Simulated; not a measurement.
BiAu2: all-electron results

```
CELL_PARAMETERS angstrom
0.00000 3.97100 3.97100
3.97100 0.00000 3.97100
3.97100 3.97100 0.00000
ATOMIC_POSITIONS crystal
Bi 0.50000 0.50000 0.50000
Bi 0.75000 0.75000 0.75000
Au 0.12500 0.12500 0.12500
Au 0.62500 0.12500 0.12500
Au 0.12500 0.12500 0.62500
Au 0.12500 0.62500 0.12500
```

Atoms are numbered in the order listed.

The geometry is COD entry 9013900, unchecked; take it as a test cell. It is an old determination, and later ones may differ.

No spin–orbit coupling, which matters for the heavy atoms here.

All numbers are computed: DFT, PBE, all-electron LAPW, scalar-relativistic; DFT, PBE, PAW with the program's default frozen-core files, scalar-relativistic.

For LAPW: a Γ-centred 8×8×8 k mesh, Fermi–Dirac smearing of 0.05 eV, basis error target 0.5 meV/atom, no spin polarisation. PAW takes a cutoff of 420 eV at this cell. The runs share mesh, smearing and spin set-up. Values come from LAPW unless marked.

```
Pressure at this cell                                                                                                  : 6.25 GPa
Band gap                                                                                                               : none: bands cross the Fermi level, a metal
Density of states at the Fermi level (0.2 eV bin)                                                                      : 1.13 states/eV per cell
Löwdin charges (with 0.67 e of the cell spilling out of the atomic basis, so their sizes and signs hang on that basis) : Bi1 -0.12, Au3 0.23 e
Bader charges (from the PAW run)                                                                                       : Bi1 +0.60, Au3 -0.30 e
Volume per atom                                                                                                        : 20.87 Å³
```

Of two timed runs behind this (inputs of 6 atoms), the shorter needed 21 s of wall time and the longer 1.7 min, on 2 threads (processor not recorded). The program was a development build.
